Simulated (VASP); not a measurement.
Wanted: the native input for a VASP 6.6.1 run.

| Quantity | Value |
| --- | --- |
| Task | single point |
| Functional | LDA |
| Potentials or basis | VASP PAW LDA potentials, release 64 (Rb_sv, Cl) |
| Cutoff | 520 eV |
| k mesh | 6 × 6 × 6 |
| Occupations | gaussian, width 0.02 eV |
| Spin | no spin polarisation |
| Dipole correction | no |
| Further INCAR settings | ALGO = Normal; EDIFF = 1e-06; NBANDS = 15 |

The structure of RbCl lies in POSCAR:

```
RbCl
1.0
    3.7840189474      0.0000000000      0.0000000000
    0.0000000000      3.7840189474      0.0000000000
    0.0000000000      0.0000000000      3.7840189474
Rb Cl
1 1
Direct
    0.0000000000      0.0000000000      0.0000000000
    0.5000000000      0.5000000000      0.5000000000
```

Measurements of this composition are mostly on another form, of space group No. 225.

The input as run:

INCAR

```
SYSTEM = RbCl
PREC = Accurate ; ENCUT = 520
EDIFF = 1E-6 ; ISMEAR = 0
SIGMA = 0.02 ; LREAL = .False.
LASPH = .True. ; NELM = 100
ALGO = Normal ; ISIF = 2
LWAVE = .False. ; LCHARG = .False.
GGA = CA ; NBANDS = 15
```

KPOINTS

```
Automatic mesh
0
Gamma
  6 6 6
  0 0 0
```

Potentials or basis: VASP PAW LDA potentials, release 64 (Rb_sv, Cl).

Launch:

```console
$ cat potpaw_LDA.64/Rb_sv/POTCAR potpaw_LDA.64/Cl/POTCAR > POTCAR
$ mpirun -np 1 vasp_std > vasp.out
```

Results of the run:

* Pressure: 0.1 GPa
* Band gap on the k mesh: 5.12 eV, indirect (least direct gap 5.19 eV)

Run time: 7.1 s on 1 thread of Intel(R) Xeon(R) Platinum 8488C (Sapphire Rapids), with other jobs on the host, peak memory 0.14 GiB.
